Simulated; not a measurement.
# Several inputs for Tl3PS4

Cell: a COD entry.

```cif
data_Tl3PS4
_symmetry_space_group_name_H-M 'Pnma'
_symmetry_Int_Tables_number 62
_cell_length_a 8.7330
_cell_length_b 10.8490
_cell_length_c 8.9590
_cell_angle_alpha 90.000
_cell_angle_beta 90.000
_cell_angle_gamma 90.000
loop_
_atom_site_label
_atom_site_type_symbol
_atom_site_symmetry_multiplicity
_atom_site_Wyckoff_symbol
_atom_site_fract_x
_atom_site_fract_y
_atom_site_fract_z
Tl1 Tl 8 d 0.5551 0.0488 0.1971
Tl9 Tl 4 c 0.3781 0.2500 0.6115
P P 4 c 0.2760 0.2500 0.0270
S17 S 8 d 0.1600 0.0964 0.9650
S25 S 4 c 0.2980 0.2500 0.2550
S29 S 4 c 0.4890 0.2500 0.9380
```

One atom of each set is listed.

Reference run. Method: Kohn–Sham DFT, PBE, plane waves and PAW, scalar-relativistic, 420 eV cutoff, Γ-centred 3×3×3 k-points, Fermi–Dirac smearing 0.02 eV.

It gives V_zz (10²¹ V/m²) S17 15.94 (η 0.14), Tl9 8.50 (η 0.83), P 0.69 (η 0.08), among others. Each of these runs changes the input as listed (caps on SCF iterations aside):

A. hamiltonian.dispersion: not typed → d4
B. scf.occupations.method: fermi_dirac → gaussian; scf.occupations.width: 0.02 → 0.025

(1) Which of these changes matter for the gradients?

## Answers

(1) 

```json
{"run": "A", "S17 V_zz (η)": "15.94 (0.14)", "Tl9 V_zz (η)": "8.50 (0.83)", "P V_zz (η)": "0.69 (0.08)", "largest change of a gradient tensor, all atoms": "0.00", "note": "converged"}
{"run": "B", "S17 V_zz (η)": "15.94 (0.14)", "Tl9 V_zz (η)": "8.50 (0.83)", "P V_zz (η)": "0.69 (0.08)", "largest change of a gradient tensor, all atoms": "0.00", "note": "converged"}
```

None of them moves a gradient tensor by more than 0.01.

On the reference run: The largest force is 0.7 eV/Å, so the atoms aren't at the calculated equilibrium and relaxing them would move these values. Spin–orbit coupling is left out, which by the program's warning shifts gradients at and beside heavy atoms such as Tl by some per cent, and by up to a factor of two.

Timing: 3 timed runs behind this (inputs of 32 atoms) took 68 to 72 s of wall time each, on one thread of Intel Xeon 6975P-C (Granite Rapids). Launch command: `dft run input.yaml --threads 1 --pin off --max-ram 3072MiB --backend cpu --events-out ev --progress --plain --runs-dir out`. The hosts were shared with other jobs. The program was a development build.
